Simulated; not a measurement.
## GdAg: the change of pressure with volume per atom

All results are calculated. Periodic Kohn-Sham DFT of a crystal at fixed atoms; pressure and stress are positive in compression; the energy is the free energy less that of spherical unpolarised free atoms; site moments are those in the method's own spheres, positive along +z.

Cell of the first row (space group Pm-3m, No. 221):
```
cell vectors (Å)
   3.5859     0.0000     0.0000
   0.0000     3.5859     0.0000
   0.0000     0.0000     3.5859
atoms (fractions of the cell vectors)
Gd  0.50000  0.50000  0.50000
Ag  0.00000  0.00000  0.00000
```

Settings of every row: method frozen-core PAW; functional PBE; relativity scalar; k mesh 10x10x10; filling fermi-dirac; smearing width 0.03 eV; wave cutoff 420 eV; paw set soft_2.

Atom:
| element | start moment (bohr magneton) |
| --- | --- |
| Gd | 7 |
| Ag | 0 |

Limits: no spin-orbit coupling on heavy atoms; open f shell, the state may not be the lowest; with one magnetic atom in the cell only parallel moments are possible.

| row | volume per atom (Å³) | pressure (GPa) | cell moment (bohr magneton) |
| --- | --- | --- | --- |
| 1 | 23.055 | 5.774 | 7.231 |
| 2 | 24.024 | 2.681 | 7.168 |
| 3 | 24.514 | 1.346 | 7.141 |
| 4 | 25.004 | ? | ? |
| 5 | 25.985 | -1.951 | 7.101 |

Question: what pressure should row 4 give?

Worked fit of pressure. Take u = (V_r/V)^(2/3) − 1 with V_r = 24.269 Å³ an atom, which is twice the finite (Eulerian) strain; such expansions in the strain, on which the Birch-Murnaghan equation of state is built, carry the rest volume and the bulk modulus. The shown rows have u = 0.0348, 0.00679, -0.00667, -0.04452. Least squares give pressure = 1.9964 + 99.806 × u + 250.55 × u² GPa; a straight line predicts inner rows, each left out in turn, worse (root mean square 0.26 against 0.0091 GPa). The rows lie off it by 0.001, -0.005, 0.004, -0.001 (root mean square 0.0033 GPa). The withheld row has u = -0.01969, so the fit gives 1.9964 + 99.806 × (-0.01969) + 250.55 × (-0.01969)² = 0.128 GPa.

The calculation gave 0.133 GPa. The fit lies 0.005 GPa (3.8 % of the value, 0.065 % of the column's range) below it; its largest miss of a shown row is 0.005 GPa.

The other values of row 4: cell moment 7.123 bohr magneton.

Cost: 5 timed runs behind this (inputs of 2 atoms) took 22 to 47 s of wall time each (median 28 s), on one thread (processor not recorded). The program was a development build.
